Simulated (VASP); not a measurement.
A run of VASP 6.6.1 is set up as follows.

POSCAR

```
ZnCo3C
1.0
    3.7269543600      0.0000000000      0.0000000000
    0.0000000000      3.7269543600      0.0000000000
    0.0000000000      0.0000000000      3.7269543600
Zn Co C
1 3 1
Cartesian
    0.0000000000      0.0000000000      0.0000000000
    1.8634771800      0.0000000000      1.8634771800
    1.8634771800      1.8634771800      0.0000000000
    0.0000000000      1.8634771800      1.8634771800
    1.8634771800      1.8634771800      1.8634771800
```

INCAR.step1

```
SYSTEM = ZnCo3C
  PREC = Accurate
  ENCUT = 600
  EDIFF = 1E-6
  ISMEAR = 0
  SIGMA = 0.05
  LREAL = .False.
  LASPH = .True.
  NELM = 150
  ALGO = Normal
  ISIF = 2
  LWAVE = .False.
  LCHARG = .True.
  ISPIN = 2
  MAGMOM = 0 2 2 2 0
  LORBIT = 11
  LMAXMIX = 4
  GGA = PS
  IVDW = 13
```

File KPOINTS.step1:

```
regular mesh
0
Gamma
  7 7 7
  0 0 0
```

File INCAR.step2:

```
SYSTEM = ZnCo3C
  PREC = Accurate
  ENCUT = 600
  EDIFF = 1E-6
  ISMEAR = 0
  SIGMA = 0.05
  LREAL = .False.
  LASPH = .True.
  NELM = 150
  ALGO = Normal
  ISIF = 2
  LWAVE = .False.
  LCHARG = .False.
  ISPIN = 2
  MAGMOM = 0 2 2 2 0
  LORBIT = 11
  LMAXMIX = 4
  GGA = PS
  IVDW = 13
  ICHARG = 11
```

The input KPOINTS.step2:

```
path GXMGRX,MR
15
line-mode
reciprocal
 0.0000000000  0.0000000000  0.0000000000  G
 0.0000000000  0.5000000000  0.0000000000  X

 0.0000000000  0.5000000000  0.0000000000  X
 0.5000000000  0.5000000000  0.0000000000  M

 0.5000000000  0.5000000000  0.0000000000  M
 0.0000000000  0.0000000000  0.0000000000  G

 0.0000000000  0.0000000000  0.0000000000  G
 0.5000000000  0.5000000000  0.5000000000  R

 0.5000000000  0.5000000000  0.5000000000  R
 0.0000000000  0.5000000000  0.0000000000  X

 0.5000000000  0.5000000000  0.0000000000  M
 0.5000000000  0.5000000000  0.5000000000  R
```

Potentials or basis: VASP PAW PBE potentials, release 64 (Zn_sv_GW, Co_sv_GW, C_GW).

Command:

```sh
$ cat potpaw_PBE.64/Zn_sv_GW/POTCAR potpaw_PBE.64/Co_sv_GW/POTCAR potpaw_PBE.64/C_GW/POTCAR > POTCAR
$ cp INCAR.step1 INCAR
$ cp KPOINTS.step1 KPOINTS
$ mpirun -np 1 vasp_std > vasp.out
$ cp INCAR.step2 INCAR
$ cp KPOINTS.step2 KPOINTS
$ mpirun -np 1 vasp_std > vasp.out
```

(1) Predict the net moment.

(2) Estimate the dispersion energy per atom.

(3) Estimate the band gap along the path.

## Answers

(1) 1.08 μB per cell.

(2) -0.216 eV.

(3) none (metal or under the smearing width).

Caveat: the log is that of the step along the path at fixed density, whose energy, stress, charges and moments have no meaning.

The PBEsol+D4 band structure behind this (5 atoms in its input) took 8.3 min of wall time on one MPI rank of AMD EPYC 9R45 (Zen 5). The host was shared with other jobs, which can slow a run.
